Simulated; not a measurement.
Task: a comparison of functionals at one structure of MgCd₂, space group R32, with the program, Python API. Give the script and its output. Settings (first run): BLYP, PAW, the default cutoff (420 eV here), 6×6×6 k-points, cold smearing of 0.1 eV. The script varies functional: blyp, pbesol, lda.

```
Mg Cd
1.0
     2.70469    1.56155    5.03129
    -2.70469    1.56155    5.03129
     0.00000   -3.12310    5.03129
Mg Cd
2 4
Direct
  0.16709 0.16709 0.16709
  0.83291 0.83291 0.83291
  0.66669 0.00000 0.33331
  0.00000 0.33331 0.66669
  0.50000 0.50000 0.50000
  0.33331 0.66669 0.00000
```

Script `mgcd2_xc.py`:
```python
"""One structure of MgCd2 under several functionals."""

import dft as az
from ase import Atoms
import pandas as pd

atoms = Atoms(
    ["Mg", "Mg", "Cd", "Cd", "Cd", "Cd"],
    scaled_positions=[
        (0.167089, 0.167089, 0.167089),
        (0.832911, 0.832911, 0.832911),
        (0.666692, 0.0, 0.333308),
        (0.0, 0.333308, 0.666692),
        (0.5, 0.5, 0.5),
        (0.333308, 0.666692, 0.0),
    ],
    cell=[
        (2.704688, 1.561552, 5.031294),
        (-2.704688, 1.561552, 5.031294),
        (0.0, -3.123105, 5.031294),
    ],
    pbc=True,
)
cell = az.Crystal.from_ase(atoms)

calc = (
    cell.calculation()
    .kpoints(6, 6, 6)
    .occupations(az.OccupationsMethod.COLD)
    .pseudopotentials("paw")
)

rows = []
for value in ["blyp", "pbesol", "lda"]:
    report = calc.functional(value).run(threads=1, backend="cpu").report
    rows.append((value, report["free_energy_ev"] / len(report["lattice"]["sites"]), report["n_iterations"], report["n_kpoints"]))

table = pd.DataFrame(rows, columns=["functional", "F/atom (eV)", "iterations", "k-points"])
print(table.round(5).to_string(index=False))
```

```console
$ python mgcd2_xc.py
DeckWarning: basis.ecutwfc = 420 eV, auto-derived from the records' recommended cutoffs: set by Mg (normal level)
functional  F/atom (eV)  iterations  k-points
      blyp  -6155.62850           7        32
    pbesol  -6093.44739           7        32
       lda  -6045.84035           8        32
```
(Warnings from the package without file and line.)

What to keep in mind:
- BLYP can be off by several per cent in the lattices of metals, and by several GPa in the pressure at a fixed cell.
- The mesh is modest for a metal, so energies can be off by several to tens of meV an atom and pressures by half a GPa or more; differences at equal mesh fare better.
- This cell is a computed structure, which may not be the phase found in nature.
- Total energies of different functionals can't be compared; pressures, moments and gaps at this one structure can.
- Timing: 59 s on 1 thread of Arm Neoverse V1, with other jobs on the host, peak memory 0.47 GiB.
